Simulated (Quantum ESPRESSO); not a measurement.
# CuPd (P1) in Quantum ESPRESSO: reference runs

Aim: a first look at CuPd with PBE, on the cell as given.

Everything below comes from runs of Quantum ESPRESSO 7.5. Logs are shortened: lines on timing, memory, paths and dates and some standing lists are left out, and cuts for length are marked.

## 1. The structure

The typed cell holds 2 atoms: a = 4.500 Å, b = 4.500 Å, c = 4.500 Å, α = 35.04°, β = 35.04°, γ = 35.04°.

The cell comes from a database or a generator and needn't be the stable form of this composition.

## 2. Single point, PBE

pw.in reads:

```
&CONTROL
  calculation = 'scf'
  prefix = 'pwscf'
  outdir = './tmp'
  pseudo_dir = './pseudo'
  tprnfor = .true.
  tstress = .true.
  disk_io = 'low'
/
&SYSTEM
  ibrav = 0
  nat = 2
  ntyp = 2
  ecutwfc = 60
  ecutrho = 440
  nbnd = 22
  occupations = 'smearing'
  smearing = 'fd'
  degauss = 0.00367493
/
&ELECTRONS
  conv_thr = 4d-10
  electron_maxstep = 120
  mixing_beta = 0.5
/
ATOMIC_SPECIES
Cu    63.5460 Cu.paw.z_11.ld1.psl.v1.0.0-low.upf
Pd   106.4200 Pd_ONCV_PBE-1.0.oncvpsp.upf
CELL_PARAMETERS angstrom
   1.3545766000    0.7820651700    4.2189548000
  -1.3545766000    0.7820651700    4.2189548000
   0.0000000000   -1.5641303300    4.2189548000
ATOMIC_POSITIONS crystal
Cu     0.9035475300    0.9576005900    0.2272969700
Pd     0.5964524700    0.5423994100    0.2727030300
K_POINTS automatic
11 11 11 0 0 0
```

pp_density.in reads:

```
&INPUTPP
  prefix = 'pwscf'
  outdir = './tmp'
  filplot = 'density.dat'
  plot_num = 0
/
&PLOT
  nfile = 1
  filepp(1) = 'density.dat'
  iflag = 3
  output_format = 6
  fileout = 'density.cube'
/
```

pp_potential.in reads:

```
&INPUTPP
  prefix = 'pwscf'
  outdir = './tmp'
  filplot = 'potential.dat'
  plot_num = 11
/
&PLOT
  nfile = 1
  filepp(1) = 'potential.dat'
  iflag = 3
  output_format = 6
  fileout = 'potential.cube'
/
```

Potentials or basis: SSSP 1.3 efficiency PBE.

On the command line:

```
> OMP_NUM_THREADS=1 pw.x -in pw.in > pw.out
> OMP_NUM_THREADS=1 pp.x -in pp_density.in > pp_density.out
> OMP_NUM_THREADS=1 pp.x -in pp_potential.in > pp_potential.out
```

pw.out:

```text
This program is part of the open-source Quantum ESPRESSO suite
     for quantum simulation of materials; please cite
         "P. Giannozzi et al., J. Phys.:Condens. Matter 21 395502 (2009);
         "P. Giannozzi et al., J. Phys.:Condens. Matter 29 465901 (2017);
         "P. Giannozzi et al., J. Chem. Phys. 152 154105 (2020);
     in publications or presentations arising from this work. More details at

     file Cu.paw.z_11.ld1.psl.v1.0.0-low.upf: wavefunction(s)  4S 3D renormalized

     G-vector sticks info
     --------------------
     sticks:   dense  smooth     PW     G-vecs:    dense   smooth      PW
     Sum        1459     791    277                28187    11379    2273

     Using Slab Decomposition

     bravais-lattice index     =            0
     lattice parameter (alat)  =       8.5029  a.u.
     unit-cell volume          =     180.9669 (a.u.)^3
     number of atoms/cell      =            2
     number of atomic types    =            2
     number of electrons       =        29.00
     number of Kohn-Sham states=           22
     kinetic-energy cutoff     =      60.0000  Ry
     charge density cutoff     =     440.0000  Ry
     scf convergence threshold =      4.0E-10
     mixing beta               =       0.5000
     number of iterations used =            8  plain     mixing
     Exchange-correlation= PBE
                           (   1   4   3   4   0   0   0)

     celldm(1)=   8.502945  celldm(2)=   0.000000  celldm(3)=   0.000000
     celldm(4)=   0.000000  celldm(5)=   0.000000  celldm(6)=   0.000000

     crystal axes: (cart. coord. in units of alat)
               a(1) = (   0.301046   0.173809   0.937636 )
               a(2) = (  -0.301046   0.173809   0.937636 )
               a(3) = (   0.000000  -0.347618   0.937636 )

     reciprocal axes: (cart. coord. in units 2 pi/alat)
               b(1) = (  1.660875  0.958907  0.355504 )
               b(2) = ( -1.660875  0.958907  0.355504 )
               b(3) = ( -0.000000 -1.917813  0.355504 )

     PseudoPot. # 1 for Cu read from file:
     Cu.paw.z_11.ld1.psl.v1.0.0-low.upf
     Pseudo is Projector augmented-wave + core cor, Zval = 11.0
     Generated using &quot;atomic&quot; code by A. Dal Corso  v.6.3MaX
     Shape of augmentation charge: PSQ
     Using radial grid of 1199 points,  6 beta functions with:
                l(1) =   0
                l(2) =   0
                l(3) =   1
                l(4) =   1
                l(5) =   2
                l(6) =   2
     Q(r) pseudized with 0 coefficients

     PseudoPot. # 2 for Pd read from file:
     Pd_ONCV_PBE-1.0.oncvpsp.upf
     Pseudo is Norm-conserving, Zval = 18.0
     Generated using ONCVPSP code by D. R. Hamann
     Using radial grid of 1410 points,  6 beta functions with:
                l(1) =   0
                l(2) =   0
                l(3) =   1
                l(4) =   1
                l(5) =   2
                l(6) =   2

     atomic species   valence    mass     pseudopotential
     Cu               11.00    63.54600     Cu( 1.00)
     Pd               18.00   106.42000     Pd( 1.00)

     No symmetry found

   Cartesian axes

     site n.     atom                  positions (alat units)
         1        Cu     tau(   1) = (  -0.0162725   0.2444719   1.9582017  )
         2        Pd     tau(   2) = (   0.0162725   0.1031463   1.3235250  )

     number of k points=   666  Fermi-Dirac smearing, width (Ry)=  0.0037

     Number of k-points >= 100: set verbosity='high' to print them.

     Dense  grid:    28187 G-vectors     FFT dimensions: (  60,  60,  60)

     Smooth grid:    11379 G-vectors     FFT dimensions: (  45,  45,  45)

     Initial potential from superposition of free atoms

     starting charge      28.9994, renormalised to      29.0000
     Starting wfcs are   19 randomized atomic wfcs +    3 random wfcs

     Self-consistent Calculation

     iteration #  1     ecut=    60.00 Ry     beta= 0.50
     Davidson diagonalization with overlap
     ethr =  1.00E-02,  avg # of iterations =  4.6

     total energy              =    -465.66042132 Ry
     estimated scf accuracy    <       0.47929234 Ry

     iteration #  2     ecut=    60.00 Ry     beta= 0.50
     Davidson diagonalization with overlap
     ethr =  1.65E-03,  avg # of iterations =  2.1

     total energy              =    -465.71815448 Ry
     estimated scf accuracy    <       1.29000104 Ry

     iteration #  3     ecut=    60.00 Ry     beta= 0.50
     Davidson diagonalization with overlap
     ethr =  1.65E-03,  avg # of iterations =  2.0

     total energy              =    -465.89932860 Ry
     estimated scf accuracy    <       0.00442140 Ry

     iteration #  4     ecut=    60.00 Ry     beta= 0.50
     Davidson diagonalization with overlap
     ethr =  1.52E-05,  avg # of iterations =  3.4

     total energy              =    -465.90003791 Ry
     estimated scf accuracy    <       0.00111211 Ry

     iteration #  5     ecut=    60.00 Ry     beta= 0.50
     Davidson diagonalization with overlap
     ethr =  3.83E-06,  avg # of iterations =  2.4

     total energy              =    -465.90027321 Ry
     estimated scf accuracy    <       0.00067752 Ry

     iteration #  6     ecut=    60.00 Ry     beta= 0.50
     Davidson diagonalization with overlap
     ethr =  2.34E-06,  avg # of iterations =  1.2

     total energy              =    -465.90033146 Ry
     estimated scf accuracy    <       0.00002609 Ry

     iteration #  7     ecut=    60.00 Ry     beta= 0.50
     Davidson diagonalization with overlap
     ethr =  8.99E-08,  avg # of iterations =  1.7

     total energy              =    -465.90033502 Ry
     estimated scf accuracy    <       0.00000045 Ry

     iteration #  8     ecut=    60.00 Ry     beta= 0.50
     Davidson diagonalization with overlap
     ethr =  1.56E-09,  avg # of iterations =  2.7

     total energy              =    -465.90033508 Ry
     estimated scf accuracy    <       0.00000011 Ry

     iteration #  9     ecut=    60.00 Ry     beta= 0.50
     Davidson diagonalization with overlap
     ethr =  3.69E-10,  avg # of iterations =  1.7

     total energy              =    -465.90033510 Ry
     estimated scf accuracy    <          1.3E-09 Ry

     iteration # 10     ecut=    60.00 Ry     beta= 0.50
     Davidson diagonalization with overlap
     ethr =  4.50E-12,  avg # of iterations =  3.1

     End of self-consistent calculation

     Number of k-points >= 100: set verbosity='high' to print the bands.

     the Fermi energy is    17.1205 ev

!    total energy              =    -465.90033510 Ry
     estimated scf accuracy    <          4.8E-11 Ry
     smearing contrib. (-TS)   =      -0.00071057 Ry
     internal energy E=F+TS    =    -465.89962453 Ry

     The total energy is F=E-TS. E is the sum of the following terms:
     one-electron contribution =    -162.89980405 Ry
     hartree contribution      =     108.52795277 Ry
     xc contribution           =     -69.95457290 Ry
     ewald contribution        =    -251.70160798 Ry
     one-center paw contrib.   =     -89.87159237 Ry

     convergence has been achieved in  10 iterations

     Forces acting on atoms (cartesian axes, Ry/au):

     atom    1 type  1   force =     0.24717576   -0.06093045   -0.76082135
     atom    2 type  2   force =    -0.24717576    0.06093045    0.76082135

     Total force =     1.134599     Total SCF correction =     0.000046

     Computing stress (Cartesian axis) and pressure

          total   stress  (Ry/bohr**3)                   (kbar)     P=     1042.57
   0.00998922  -0.00038213  -0.00351893         1469.47      -56.21     -517.65
  -0.00038213   0.00111822   0.00093370          -56.21      164.50      137.35
  -0.00351893   0.00093370   0.01015424         -517.65      137.35     1493.74

=------------------------------------------------------------------------------=
   JOB DONE.
=------------------------------------------------------------------------------=
```

Run time: 8.9 min. Hardware: 1 thread of Intel Xeon Platinum 8375C at 2.90GHz (Ice Lake), shared host; peak memory 0.45 GiB.

What came out:

- Free energy: -6338.8970 eV
- Pressure: 104.3 GPa
- Largest force: 20.628 eV/Å
- Band gap on the k mesh: none (metal or under the smearing width)

Forces in eV/Å, atoms in the order of the input:
```
Cu    6.355  -1.567 -19.562
Pd   -6.355   1.567  19.562
```

Levels at points of the mesh, in eV from the Fermi level:
```
           k point  band 10  band 11  band 12  band 13  band 14  band 15  band 16  band 17  band 18  band 19
(0.00, 0.00, 0.00)    -3.54    -2.59    -2.25    -2.04    -1.33     0.12     2.31     4.33    16.25    20.22
```

Caveat: the pressure on the cell as given is tens of GPa; forces of over 1 eV/Å show positions far from the minimum, so gaps and moduli don't describe the material at rest.
